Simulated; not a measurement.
## CdI2, settings compared

input.yaml:

```yaml
crystal:
  lattice:
    - [4.299554, 0.0, 0.0]
    - [-2.149777, 3.723525, 0.0]
    - [0.0, 0.0, 13.862005]
  atoms:
    - { symbol: Cd, position: [0.33333, 0.66667, 0.0] }
    - { symbol: Cd, position: [0.66666, 0.33333, 0.5] }
    - { symbol: I, position: [0.33333, 0.66667, 0.375] }
    - { symbol: I, position: [0.66666, 0.33333, 0.875] }
    - { symbol: I, position: [0.0, 0.0, 0.625] }
    - { symbol: I, position: [0.0, 0.0, 0.125] }
  symmetry: { tolerance: 0.0003 }
kpoints:
  mp_grid: { grid: [5, 5, 2], shift: [0, 0, 0] }
magnetization:
  spin_polarized: false
scf:
  occupations: { method: fermi_dirac, width: 0.0335 }
hamiltonian:
  pseudopotentials: { kind: paw }
  xc: pbe
basis:
  ecutwfc: 420
output:
  forces: true
  stress: true
  eigenvalues: true
  write_density: true
  write_potential: true
  elf: true
  volumetric_format: npy
```

Launch command:

```bash
dft run input.yaml --threads 1 --pin off --max-ram 2560MiB --backend cpu --events-out ev --progress --plain --runs-dir out
```

Origin of the cell: a database entry, scaled a little.

Output of this run (shortened):

```
SCF iter   1: F=—  HF=-46564.025017 eV  Δρ=6.09e-4  dr2=7.69e-4  defer=4
SCF iter   2: F=—  HF=-46564.026635 eV  Δρ=4.58e-4  dr2=1.60e-3  defer=39
SCF iter   3: F=—  HF=-46564.026483 eV  Δρ=2.53e-4  dr2=2.86e-4  defer=39
SCF iter   4: F=—  HF=-46564.026557 eV  Δρ=6.64e-5  dr2=1.22e-5  defer=39
SCF iter   5: F=—  HF=-46564.026448 eV  Δρ=3.20e-5  dr2=6.02e-6  defer=39
SCF iter   6: F=—  HF=-46564.026451 eV  Δρ=1.50e-5  dr2=6.87e-7  defer=39
SCF iter   7: F=—  HF=-46564.026451 eV  Δρ=5.07e-6  dr2=1.17e-7  defer=39
SCF iter   8: F=-46564.026451 eV  HF=-46564.026451 eV  Δρ=1.59e-6  dr2=1.37e-8
SCF 1 converged in 8 iterations: F = -46564.026451 eV  dr2 = 1.37e-8
SCF converged after 8 iterations
Free energy (F): -46564.026451 eV
Harris-Foulkes:  -46564.026451 eV  (|F-HF|=3.75e-9)
Internal energy: -46564.026451 eV  (E = F + TS)
E sigma→0 (E₀):  -46564.026451 eV
Fermi energy:    6.926126 eV
--- Per-component energies (eV) ---
  E_band       = -2559.611631
  E_kinetic    = 1762.669223
  E_local      = -16943.378855  (includes V_loc(G=0)·N_el)
  E_nonlocal   = -294.743293
  E_hartree    = 8309.579257
  E_xc         = -863.429901
  E_vxc        = -954.477078  (∫ρ·V_xc dr)
  E_paw        = -27433.028662  (= ΣΔE_a)
  E_vpaw       = -2748.841475  (= ΣTr[D̂ρ^β])
  E_aug_tail   = 0.000034  (compensation charges beyond the density's cutoff)
  E_ewald      = -11101.694254
  E_smearing   = -0.000000  (= −TS)
  Σ components = -46564.026451   (vs F -46564.026451, Δ=0.00e0)
--- Forces (eV/Å), atoms counted from 1 ---
  atom   1  Cd    -0.000000    -0.000000    -0.003308
  atom   2  Cd     0.000000     0.000000    -0.003308
  atom   3  I      0.000000     0.000000     0.095614
  atom   4  I      0.000000    -0.000000     0.095614
  atom   5  I     -0.000000    -0.000000    -0.092296
  atom   6  I      0.000000     0.000000    -0.092296
  max |Σ_I F_I| component: 1.95e-5 eV/Å
--- Stress (GPa, compression-positive) ---
        0.525026       0.000000      -0.000000
        0.000000       0.525026       0.000000
       -0.000000       0.000000       0.559832
  P = ⅓ Tr σ = 0.5366 GPa (5.366 kbar)
```

The same input was run again with these changes:

1. `crystal.symmetry` { tolerance: 0.0003 } → { detect: false }
2. `scf.n_extra_bands` default → 8; `scf.lower_state_search` default → "off"
3. `scf.convergence.dr2_threshold` default → 1.0e-11; `crystal.symmetry` { tolerance: 0.0003 } → { detect: false }
4. `scf.occupations` { method: fermi_dirac, width: 0.0335 } → default; `scf.max_iter` default → 50

| run | end | SCF iterations | P (GPa) | max force component (eV/Å) | moment (μB) | ΔE(σ→0) (meV/atom) |
| --- | --- | --- | --- | --- | --- | --- |
| base | converged | 8 | 0.54 | 0.096 | – | 0 |
| 1 | converged | 8 | 0.54 | 0.096 | – | 0.00 |
| 2 | converged | 7 | 0.54 | 0.096 | – | 0.00 |
| 3 | converged | 12 | 0.54 | 0.096 | – | 0.00 |
| 4 | input refused | 0 | – | – | – | – |

Energies are compared only where functional, datasets, charge and starting cell are the same.

Caveats of the base run: no spin-orbit coupling, though heavy elements are present.

The base run ran for 7.6 s on 1 thread of Intel(R) Xeon(R) 6975P-C (Granite Rapids), with other jobs on the host, peak memory 0.48 GiB, from the program's own first density.
